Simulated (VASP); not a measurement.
# FeSi2 (Linzhiite) (P4/mmm) in VASP: a series of runs

The runs below take FeSi2 (Linzhiite) through single point, with r2SCAN.

Program: VASP 6.6.1. These are calculated values, not measurements. Logs are shortened: lines on timing, memory, paths and dates and some standing lists are left out, and cuts for length are marked.

## Step 1: Starting point

Symmetry: P4/mmm, No. 123, tetragonal system. The conventional cell has a = 2.684 Å, b = 2.684 Å, c = 5.128 Å, α = 90.00°, β = 90.00°, γ = 90.00°. Fe (site symmetry 4/mmm) is surrounded by 8 Si at 2.35 Å and 4 Fe at 2.68 Å. Around Si (site symmetry 4mm) lie 4 Fe at 2.35 Å and 5 Si at 2.36 to 2.68 Å.

## Step 2: Single point, r2SCAN, collinear spin, ferromagnetic start

INCAR

```
  PREC = Accurate
  ENCUT = 450
  EDIFF = 1E-6
  ISMEAR = 0
  SIGMA = 0.05
  LREAL = False
  LASPH = True
  NELM = 100
  ALGO = Normal
  ISIF = 2
  LWAVE = False
  LCHARG = False
  ISPIN = 2
  MAGMOM = 3 0 0
  LORBIT = 11
  LMAXMIX = 4
  METAGGA = R2SCAN
  LMIXTAU = True
  NBANDS = 19
  ADDGRID = False
```

KPOINTS

```
regular mesh
0
Gamma
  7 7 4
```

POSCAR

```
FeSi2
1.0
    2.6840000000      0.0000000000      0.0000000000
    0.0000000000      2.6840000000      0.0000000000
    0.0000000000      0.0000000000      5.1280000000
Fe Si
1 2
Direct
    0.0000000000      0.0000000000      0.0000000000
    0.5000000000      0.5000000000      0.7300000000
    0.5000000000      0.5000000000      0.2700000000
```

Potentials or basis: VASP PAW PBE potentials, release 64 (Fe, Si).

Started as:

```
$ cat potpaw_PBE.64/Fe/POTCAR potpaw_PBE.64/Si/POTCAR > POTCAR
$ mpirun -np 1 vasp_std > vasp.out
```

OUTCAR:

```text
PREC = Accurate
   ENCUT = 450
   EDIFF = 1E-6
   ISMEAR = 0
   LREAL = False
   LASPH = True
   NELM = 100
   ISIF = 2
   ISPIN = 2
   LORBIT = 11
   METAGGA = R2SCAN

 Found     30 irreducible k-points:

 Following reciprocal coordinates:
            Coordinates               Weight
  0.000000  0.000000  0.000000      1.000000
  0.142857  0.000000  0.000000      4.000000
  0.285714  0.000000  0.000000      4.000000
  0.428571  0.000000  0.000000      4.000000
  0.142857  0.142857  0.000000      4.000000
  0.285714  0.142857  0.000000      8.000000
   k-points           NKPTS =     30   k-points in BZ     NKDIM =     30   number of bands    NBANDS=     19
   number of dos      NEDOS =    301   number of ions     NIONS =      3
   total plane-waves  NPLWV =  14400
   dimension x,y,z NGX =    20 NGY =   20 NGZ =   36
   dimension x,y,z NGXF=    40 NGYF=   40 NGZF=   72
   ions per type =               1   2
   NGX,Y,Z   is equivalent  to a cutoff of  12.39, 12.39, 11.67 a.u.
   NGXF,Y,Z  is equivalent  to a cutoff of  24.78, 24.78, 23.34 a.u.
 SYSTEM =  unknown system
   PREC   = accura    normal or accurate (medium, high low for compatibility)
   ISTART =      0    job   : 0-new  1-cont  2-samecut
   ICHARG =      2    charge: 1-file 2-atom 10-const
   ISPIN  =      2    spin polarized calculation?
   LNONCOLLINEAR =      F non collinear calculations
   LSORBIT =      F    spin-orbit coupling
   LASPH  =      T    aspherical Exc in radial PAW
   ENCUT  =  450.0 eV  33.07 Ry    5.75 a.u.   4.64  4.64  8.87*2*pi/ulx,y,z
   NELM   =    100;   NELMIN=  2; NELMDL= -5     # of ELM steps
   EDIFF  = 0.1E-05   stopping-criterion for ELM
[... 8 lines left out ...]
   TEBEG  =    0.0;   TEEND  =   0.0 temperature during run
   PSTRESS=    0.0 pullay stress
   NELECT =      16.0000    total number of electrons
   NUPDOWN=      -1.0000    fix difference up-down
   EMIN   =  10.00;   EMAX   =-10.00  energy-range for DOS
   EFERMI =   0.00;   METHOD = LEGACY
   ISMEAR =     0;   SIGMA  =   0.05  broadening in eV -4-tet -1-fermi 0-gaus
   EFERMI_NEDOS =   21; number of points for ismear=-14 and -15
   IALGO  =     38    algorithm
   IMIX   =      4    mixing-type and parameters
     AMIX     =   0.40;   BMIX     =  1.00
     AMIX_MAG =   1.60;   BMIX_MAG =  1.00
  volume/ion in A,a.u.               =      12.31        83.10
  Fermi-wavevector in a.u.,A,eV,Ry     =   1.238636  2.340683 20.874330  1.534220
  Thomas-Fermi vector in A             =   2.373153
   LORBIT       =     11    0 simple, 1 ext, 2 COOP (PROOUT), +10 PAW based schemes
   METAGGA = R2SCAN    functional components
   LHFCALC =     F    Hartree Fock is set to
   AEXX    =    0.0000 exact exchange contribution
   IVDW    =     0    specifies the selected vdW correction
   LEPSILON=     F    determine dielectric tensor
   LRPA    =     F    only Hartree local field effects (RPA)
 spin polarized calculation
 Gauss-broadening in eV      SIGMA  =   0.05
  energy-cutoff  :      450.00
  volume of cell :       36.94
 maximum number of plane-waves:       821
 NGX is ok and might be reduce to    20
   NGX =  9   NGY =  9   NGZ = 17

 number of electron      16.0000006 magnetization       0.2038554

 Free energy of the ion-electron system (eV)
  ---------------------------------------------------
  ext. energy  EPLUGINS =         0.00000000
  ---------------------------------------------------
  free energy    TOTEN  =       -32.55861753 eV

  energy without entropy =      -32.55791080  energy(sigma->0) =      -32.55826416

 E-fermi :  10.0666     XC(G=0): -12.7939

 val. band max:       10.0599627112   @ k =   0.4286   0.4286   0.5000
 cond. band min:      10.0806444414   @ k =   0.2857   0.0000   0.0000
 fundamental gap:      0.0206817302
 Fermi energy:        10.0666446230

 spin component 1

 k-point     1 :       0.0000    0.0000    0.0000
  band No.  band energies     occupation
      1      -4.7098      1.00000
      2       0.3180      1.00000
      3       1.5775      1.00000
      4       6.1517      1.00000
      5       8.1543      1.00000
      6       8.3268      1.00000
[... 11 lines left out ...]
     18      22.0017      0.00000
     19      25.3312      0.00000
[... 89 lines left out ...]
 k-point     6 :       0.2857    0.1429    0.0000
  band No.  band energies     occupation
      1      -2.5916      1.00000
      2       1.7778      1.00000
      3       3.4603      1.00000
      4       5.2455      1.00000
      5       6.8059      1.00000
      6       7.5353      1.00000
[... 11 lines left out ...]
     18      25.3560      0.00000
     19      25.4514      0.00000

 [... further k-points ...]

 spin component 2

 k-point     1 :       0.0000    0.0000    0.0000
  band No.  band energies     occupation
      1      -4.7452      1.00000
      2       0.2643      1.00000
      3       1.5940      1.00000
      4       6.7360      1.00000
      5       8.4772      1.00000
      6       8.4949      1.00000
[... 11 lines left out ...]
     18      21.9919      0.00000
     19      25.3182      0.00000
[... 89 lines left out ...]
 k-point     6 :       0.2857    0.1429    0.0000
  band No.  band energies     occupation
      1      -2.6232      1.00000
      2       1.7438      1.00000
      3       3.4756      1.00000
      4       5.3979      1.00000
      5       6.8877      1.00000
      6       7.7268      1.00000
[... 11 lines left out ...]
     18      25.3726      0.00000
     19      25.4090      0.00000

 [... further k-points ...]

------------------------ aborting loop because EDIFF is reached ----------------------------------------

  FORCE on cell =-STRESS in cart. coord.  units (eV):
  Direction    XX          YY          ZZ          XY          YZ          ZX
  --------------------------------------------------------------------------------------
  -------------------------------------------------------------------------------------
  Total        0.1924764      0.1924764     -0.8413036      0.0000000      0.0000000     -0.0000000
  in kB        8.3478575      8.3478575    -36.4880192      0.0000000      0.0000000     -0.0000000
  external PRESSURE =      -6.5974347 kB  Pullay stress =       0.0000000 kB

 VOLUME and BASIS-vectors are now :
 -----------------------------------------------------------------------------
  energy-cutoff  :      450.00
  volume of cell :       36.94
      direct lattice vectors                 reciprocal lattice vectors
     2.684000000  0.000000000  0.000000000     0.372578241  0.000000000  0.000000000
     0.000000000  2.684000000  0.000000000     0.000000000  0.372578241  0.000000000
     0.000000000  0.000000000  5.128000000     0.000000000  0.000000000  0.195007800

 POSITION                                       TOTAL-FORCE (eV/Angst)
 -----------------------------------------------------------------------------------
      0.00000      0.00000      0.00000         0.000000      0.000000     -0.000000
      1.34200      1.34200      3.74344         0.000000      0.000000     -0.144629
      1.34200      1.34200      1.38456        -0.000000     -0.000000      0.144629
 -----------------------------------------------------------------------------------
    total drift:                                0.000000      0.000000      0.000000

  FREE ENERGIE OF THE ION-ELECTRON SYSTEM (eV)
  ---------------------------------------------------
  free  energy   TOTEN  =       -32.5586175256 eV

  energy  without entropy=      -32.5579107973  energy(sigma->0) =      -32.55826416

 total charge

# of ion       s       p       d       tot
------------------------------------------
    1        0.472   0.727   6.691   7.891
    2        0.723   0.910   0.000   1.633
    3        0.723   0.910   0.000   1.633
--------------------------------------------------
tot          1.918   2.547   6.691  11.157

 magnetization (x)

# of ion       s       p       d       tot
------------------------------------------
    1       -0.001  -0.009   0.256   0.246
    2       -0.002  -0.006   0.000  -0.008
    3       -0.002  -0.006   0.000  -0.008
--------------------------------------------------
tot         -0.005  -0.021   0.256   0.230
```

stdout:

```text
POSCAR found type information on POSCAR FeSi
 POSCAR found :  2 types and       3 ions
 scaLAPACK will be used
 -----------------------------------------------------------------------------
|                                                                             |
|                                                                             |
|     You enforced a specific xc type in the INCAR file but a different       |
|     I HOPE YOU KNOW WHAT YOU ARE DOING!                                     |
|                                                                             |
 -----------------------------------------------------------------------------

 LDA part: xc-table for (None), standard interpolation
 POSCAR, INCAR and KPOINTS ok, starting setup
 FFT: planning ... GRIDC
 FFT: planning ... GRID_SOFT
 FFT: planning ... GRID
 WAVECAR not read
 entering main loop
```

It took 62 s on 1 thread of Intel Xeon 6975P-C (Granite Rapids), shared host; peak memory 0.17 GiB.

These settings aren't checked as converged: the numbers below hold their error.

Results:

```
Free energy                                           : -32.5586 eV
Pressure                                              : -0.7 GPa
Largest force                                         : 0.145 eV/Å
Band gap on the k mesh                                : none (metal or under the smearing width)
Net moment                                            : 0.20 μB per cell
Site moments                                          : Fe +0.25; Si -0.01 μB
Valence electrons inside the program's atomic spheres : Fe 7.89; Si 1.63
```

Caveat: the PAW data sets were made with another functional, which shifts forces and pressure a little.

## Step 3: Single point, r2SCAN, collinear spin, ferromagnetic start

INCAR is that of step 2.

KPOINTS is that of step 2.

POSCAR

```
FeSi2
1.0
    2.6840000000      0.0000000000      0.0000000000
    0.0000000000      2.6840000000      0.0000000000
    0.0000000000      0.0000000000      5.1280000000
Fe Si
1 2
Direct
    0.0068590000      0.0204640000     -0.0048590000
    0.4922930000      0.4837960000      0.7126410000
    0.5107380000      0.4855670000      0.2782310000
```

Potentials or basis: VASP PAW PBE potentials, release 64 (Fe, Si).

Started as:

```
$ cat potpaw_PBE.64/Fe/POTCAR potpaw_PBE.64/Si/POTCAR > POTCAR
$ mpirun -np 1 vasp_std > vasp.out
```

Run time: 3.1 min. Hardware: 1 thread of Intel Xeon 6975P-C (Granite Rapids), shared host; peak memory 0.22 GiB.

These settings aren't checked as converged: the numbers below hold their error.

What came out:

* Free energy: -32.3992 eV
* Pressure: -1.4 GPa
* Largest force: 2.033 eV/Å
* Band gap on the k mesh: none (metal or under the smearing width)
* Net moment: 0.20 μB per cell
* Site moments: Fe +0.22; Si -0.01 μB
* Valence electrons inside the program's atomic spheres: Fe 7.77; Si 1.65

Caveat: the PAW data sets were made with another functional, which shifts forces and pressure a little.

## Step 4: Single point, r2SCAN, collinear spin, ferromagnetic start

Edit INCAR of step 3 so:

```diff
@@ -3,3 +3,3 @@
   EDIFF = 1E-6
-  ISMEAR = 0
+  ISMEAR = -5
   SIGMA = 0.05
```

KPOINTS is that of step 3.

POSCAR

```
FeSi2
1.0
    2.6840000000      0.0000000000      0.0000000000
    0.0000000000      2.6840000000      0.0000000000
    0.0000000000      0.0000000000      5.1280000000
Fe Si
1 2
Direct
    0.0000000000      0.0000000000      0.0000000000
    0.5000000000      0.5000000000      0.7300000000
    0.5000000000      0.5000000000      0.2700000000
```

Started as:

```
$ cat potpaw_PBE.64/Fe/POTCAR potpaw_PBE.64/Si/POTCAR > POTCAR
$ mpirun -np 1 vasp_std > vasp.out
```

It took 68 s on 1 thread of Intel Xeon 6975P-C (Granite Rapids), shared host; peak memory 0.17 GiB.

The run converged, but some of its settings lie outside the range that counts as converged, so its numbers aren't taken as properties of the crystal.

Results:

```yaml
Free_energy: -32.5548 eV
Pressure: -0.9 GPa
Largest_force: 0.178 eV/Å
Band_gap_on_the_k_mesh: none (metal or under the smearing width)
Net_moment: 0.09 μB per cell
Site_moments: Fe +0.14; Si -0.01 μB
Valence_electrons_inside_the_program's_atomic_spheres: Fe 7.89; Si 1.63
```

Caveat: the PAW data sets were made with another functional, which shifts forces and pressure a little; tetrahedron occupations give inexact forces and stress in metals.

## Step 5: Single point, r2SCAN, collinear spin, ferromagnetic start

INCAR is that of step 4.

KPOINTS is that of step 4.

POSCAR

```
FeSi2
1.0
    2.6840000000      0.0000000000      0.0000000000
    0.0000000000      2.6840000000      0.0000000000
    0.0000000000      0.0000000000      5.1280000000
Fe Si
1 2
Direct
    0.0068590000      0.0204640000     -0.0048590000
    0.4922930000      0.4837960000      0.7126410000
    0.5107380000      0.4855670000      0.2782310000
```

Started as:

```
$ cat potpaw_PBE.64/Fe/POTCAR potpaw_PBE.64/Si/POTCAR > POTCAR
$ mpirun -np 1 vasp_std > vasp.out
```

Run time: 4.8 min. Hardware: 1 thread of Intel Xeon 6975P-C (Granite Rapids), shared host; peak memory 0.22 GiB.

The run converged, but some of its settings lie outside the range that counts as converged, so its numbers aren't taken as properties of the crystal.

What came out:

| Property | Result |
| --- | --- |
| Free energy | -32.4001 eV |
| Pressure | -1.9 GPa |
| Largest force | 1.972 eV/Å |
| Band gap on the k mesh | none (metal or under the smearing width) |
| Net moment | 0.00 μB per cell |
| Valence electrons inside the program's atomic spheres | Fe 7.77; Si 1.65 |

Caveat: the starting moments collapsed, and a magnetic state may lie lower; the PAW data sets were made with another functional, which shifts forces and pressure a little; tetrahedron occupations give inexact forces and stress in metals.

## Step 6: Single point, r2SCAN, collinear spin, ferromagnetic start

Edit INCAR of step 5 so:

```diff
@@ -1,5 +1,5 @@
   PREC = Accurate
-  ENCUT = 450
+  ENCUT = 550
   EDIFF = 1E-6
-  ISMEAR = -5
+  ISMEAR = 0
   SIGMA = 0.05
```

KPOINTS is that of step 5.

POSCAR

```
FeSi2
1.0
    2.6840000000      0.0000000000      0.0000000000
    0.0000000000      2.6840000000      0.0000000000
    0.0000000000      0.0000000000      5.1280000000
Fe Si
1 2
Direct
    0.0000000000      0.0000000000      0.0000000000
    0.5000000000      0.5000000000      0.7300000000
    0.5000000000      0.5000000000      0.2700000000
```

Potentials or basis: VASP PAW PBE potentials, release 64 (Fe, Si).

Started as:

```
$ cat potpaw_PBE.64/Fe/POTCAR potpaw_PBE.64/Si/POTCAR > POTCAR
$ mpirun -np 1 vasp_std > vasp.out
```

Wall time 66 s (1 thread of Intel Xeon 6975P-C (Granite Rapids), shared host); peak memory 0.2 GiB.

These settings aren't checked as converged: the numbers below hold their error.

Results:

| Property | Result |
| --- | --- |
| Free energy | -32.5583 eV |
| Pressure | -0.6 GPa |
| Largest force | 0.144 eV/Å |
| Band gap on the k mesh | none (metal or under the smearing width) |
| Net moment | 0.20 μB per cell |
| Site moments | Fe +0.25; Si -0.01 μB |
| Valence electrons inside the program's atomic spheres | Fe 7.89; Si 1.63 |

Caveat: the PAW data sets were made with another functional, which shifts forces and pressure a little.
